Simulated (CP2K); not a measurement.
**Fitting the r2SCAN energy curve of Ag**

The structure is cubic, space group Im-3m (No. 229). Conventional cell: a = 3.311 Å, b = 3.311 Å, c = 3.311 Å, α = 90.00°, β = 90.00°, γ = 90.00°. Around Ag (site symmetry m-3m) lie 8 Ag at 2.87 Å.

This isn't the form of Ag at room conditions, which is fcc.

The cell was scaled at fixed shape and fractions and run with CP2K, POTENTIAL_UZH Ag GTH-SCAN-q11; TZVP-MOLOPT-SCAN-GTH basis; r2SCAN, k mesh 11 × 11 × 11 on the cell of 1 atom, fermi-dirac occupations of 0.0259 eV, no spin polarisation, no spin-orbit coupling. Energies are those that the program minimises, any entropy of the smearing included. For a metal such a mesh isn't converged to the digits shown.

```tsv
V (Å³/atom)	energy over the lowest row (meV/atom)
17.0646	4.14
17.4277	0.00
17.7908	?
18.1538	6.97
18.5169	16.81
18.8800	30.12
19.2431	46.44
```

Question: Fit the third-order Birch-Murnaghan form, give V0, B0 and B′, and predict the energy left open.

Answer: With y = (V0/V)^(2/3), E = E0 + (9 V0 B0/16) [(y - 1)³ B′ + (y - 1)² (6 - 4y)]. Least squares through the rows shown give V0 = 17.5223 Å³/atom, E0 = -0.18 meV, B0 = 109.2 GPa (1 eV/Å³ = 160.218 GPa) and B′ = 5.76, with a largest miss of 0.01 meV. At V = 17.7908 the form with these constants gives 1.17 meV; the run gave 1.17 meV an atom.

The fitted minimum at 17.5223 Å³/atom lies below the volume of the listed cell, so that cell is slightly expanded relative to r2SCAN equilibrium for the bcc form. The well is anharmonic: with B′ = 5.76, the lattice stiffens under compression and softens on expansion. This is the usual behaviour of a noble metal. Bonding by the broad s-p band, with some d hybridisation, varies gently with volume, while the overlap repulsion between nearly full 4d shells rises steeply as atoms approach.

The open energy is reproduced closely, but it lies between computed neighbours near the minimum, so it tests the smoothness of the curve more than the fit's power to extrapolate. B′ is less secure than V0, since only two of the fitted volumes lie on the compressed side. A well-defined minimum with a positive bulk modulus shows resistance to uniform volume change only; it doesn't establish that bcc Ag would survive a tetragonal shear, which leads towards fcc along the Bain path.

The r2SCAN equation of state behind this took 22 min of wall time on one thread of Arm Neoverse V2. The host was shared with other jobs, which can slow a run.
